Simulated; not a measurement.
# Band structure of AgI

```
Ag I
1.0
     4.58000    0.00000    0.00000
     0.00000    4.58000    0.00000
     0.00000    0.00000    6.00000
Ag I
2 2
Direct
  0.00000 0.00000 0.00000
  0.50000 0.50000 0.00000
  0.50000 0.00000 0.30000
  0.00000 0.50000 0.70000
```

Atoms are numbered in the order listed.

The geometry is COD entry 1509387, unchecked; take it as a test cell.

No spin–orbit coupling, which matters for the heavy atoms here.

The calculation used DFT, LDA, all-electron LAPW, scalar-relativistic.

Numerical set-up: a Γ-centred 6×6×5 k mesh, Fermi–Dirac smearing of 0.02 eV, basis error target 1 meV/atom, no spin polarisation.

Points in fractions of the reciprocal vectors of this cell: Γ (0, 0, 0), X (0, 0.5, 0), M (0.5, 0.5, 0), Z (0, 0, 0.5), R (0, 0.5, 0.5), A (0.5, 0.5, 0.5). The path runs Γ–X–M–Γ–Z–R–A–Z–X. Energies are in eV from the top of the valence band; (×n) counts levels within 4 meV of each other, which need not be degenerate by symmetry.

(1) Metal or insulator at this level of theory?

(2) Tabulate bands 40 to 47, counted from the lowest band of the run, along the path.

Results:

(1) An insulator or semiconductor: gap 1.07 eV, direct at Γ.

(2) 
```
k (1/Å)  point  band 40  band 41  band 42  band 43  band 44  band 45  band 46  band 47
   0.00      Γ    -1.90    -1.90    -0.78     0.00     0.00     1.07     3.22     3.97
   0.10           -2.01    -1.83    -0.76    -0.18    -0.02     1.26     3.26     3.94
   0.20           -2.25    -1.70    -0.75    -0.52    -0.07     1.65     3.38     3.90
   0.29           -2.49    -1.53    -0.86    -0.84    -0.16     2.08     3.50     3.90
   0.39           -2.69    -1.36    -1.14    -1.01    -0.28     2.51     3.61     3.99
   0.49           -2.84    -1.33    -1.20    -1.17    -0.42     2.91     3.66     4.17
   0.59           -2.94    -1.43    -1.36    -0.97    -0.59     3.25     3.63     4.44
   0.69      X    -3.04    -1.44    -1.44    -0.78    -0.78     3.49     3.49     4.77
   0.78           -3.03    -1.44    -1.44    -0.84    -0.84     3.48     3.48     4.88
   0.88           -2.87    -1.46    -1.46    -1.00    -1.00     3.42     3.42     5.07
   0.98           -2.68    -1.48    -1.48    -1.21    -1.21     3.31     3.31     4.71
   1.08           -2.47    -1.51    -1.51    -1.41    -1.41     3.17     3.17     4.16
   1.18           -2.27    -1.59    -1.59    -1.55    -1.55     3.07     3.07     3.70
   1.27           -2.08    -1.74    -1.74    -1.59    -1.59     3.05     3.05     3.35
   1.37      M    -1.96    -1.84    -1.84    -1.61    -1.61     3.12     3.12     3.15
   1.51           -1.96    -1.82    -1.65    -1.62    -1.49     2.97     3.15     3.34
   1.65           -1.97    -1.94    -1.50    -1.42    -1.22     2.94     3.22     3.83
   1.79           -2.17    -1.91    -1.35    -1.13    -0.88     2.86     3.32     4.32
   1.93           -2.27    -1.88    -1.11    -0.86    -0.55     2.55     3.41     4.31
   2.06           -2.19    -1.87    -0.74    -0.72    -0.26     2.02     3.42     4.03
   2.20           -2.00    -1.88    -0.73    -0.29    -0.07     1.42     3.30     3.94
   2.34      Γ    -1.90    -1.90    -0.78     0.00     0.00     1.07     3.22     3.97
   2.42           -1.88    -1.88    -0.81    -0.03    -0.03     1.15     3.23     3.99
   2.49           -1.83    -1.83    -0.89    -0.10    -0.10     1.38     3.27     4.02
   2.57           -1.74    -1.74    -0.98    -0.22    -0.22     1.72     3.34     4.07
   2.64           -1.63    -1.63    -1.06    -0.37    -0.37     2.11     3.43     4.09
   2.72           -1.50    -1.50    -1.11    -0.53    -0.53     2.54     3.54     4.05
   2.79           -1.37    -1.37    -1.13    -0.68    -0.68     2.92     3.65     3.92
   2.87      Z    -1.32    -1.32    -1.14    -0.74    -0.74     3.12     3.70     3.82
   2.96           -1.49    -1.27    -1.07    -0.75    -0.74     3.09     3.65     3.98
   3.06           -1.83    -1.16    -0.96    -0.76    -0.72     3.00     3.46     4.46
   3.16           -2.22    -1.02    -0.85    -0.75    -0.70     2.84     3.15     5.01
   3.26           -2.59    -0.90    -0.74    -0.72    -0.68     2.65     2.82     5.38
   3.36           -2.86    -0.79    -0.67    -0.67    -0.64     2.47     2.54     5.63
   3.45           -3.01    -0.72    -0.66    -0.62    -0.59     2.33     2.35     5.75
   3.55      R    -3.09    -0.68    -0.68    -0.58    -0.58     2.28     2.28     5.95
   3.65           -3.05    -0.89    -0.89    -0.51    -0.51     2.41     2.41     5.65
   3.75           -2.97    -1.23    -1.23    -0.56    -0.56     2.73     2.73     5.36
   3.85           -2.89    -1.57    -1.57    -0.74    -0.74     3.16     3.16     5.16
   3.94           -2.82    -1.87    -1.87    -1.00    -1.00     3.60     3.60     5.04
   4.04           -2.75    -2.09    -2.09    -1.29    -1.29     4.00     4.00     5.00
   4.14           -2.64    -2.25    -2.25    -1.54    -1.54     4.29     4.29     4.99
   4.24      A    -2.54    -2.34    -2.34    -1.64    -1.64     4.41     4.41     4.99
   4.38           -2.60    -2.40    -1.96    -1.63    -1.33     4.07     4.38     4.77
   4.51           -2.79    -2.12    -1.60    -1.48    -0.84     3.52     4.28     4.39
   4.65           -2.56    -1.80    -1.55    -1.08    -0.44     3.07     4.13     4.19
   4.79           -2.22    -1.49    -1.44    -0.88    -0.31     2.89     3.97     4.32
   4.93           -1.85    -1.42    -1.10    -0.89    -0.44     2.94     3.82     4.53
   5.07           -1.51    -1.35    -1.01    -0.84    -0.65     3.07     3.73     4.03
   5.21      Z    -1.32    -1.32    -1.14    -0.74    -0.74     3.12     3.70     3.82
   5.33           -1.51    -1.33    -1.10    -0.68    -0.67     2.92     3.64     4.04
   5.45           -1.86    -1.33    -1.13    -0.53    -0.53     2.55     3.56     4.38
   5.58           -2.22    -1.31    -1.22    -0.44    -0.41     2.28     3.52     4.46
   5.70           -2.53    -1.31    -1.24    -0.58    -0.37     2.31     3.53     4.40
   5.82           -2.78    -1.39    -1.12    -0.92    -0.44     2.67     3.57     4.39
   5.95           -2.94    -1.43    -1.28    -0.96    -0.59     3.16     3.58     4.50
   6.07      X    -3.04    -1.44    -1.44    -0.78    -0.78     3.49     3.49     4.77
```

Run time: the run behind this (4 atoms in its input) took 1.9 min on one thread of Intel Xeon Platinum 8259CL (Skylake/Cascade Lake), with a peak memory of 0.56 GiB. The command was `dft run input.yaml --threads 1 --pin off --max-ram 4096MiB --backend cpu --events-out ev --progress --plain --runs-dir out`. The host was shared, and the program was a development build.
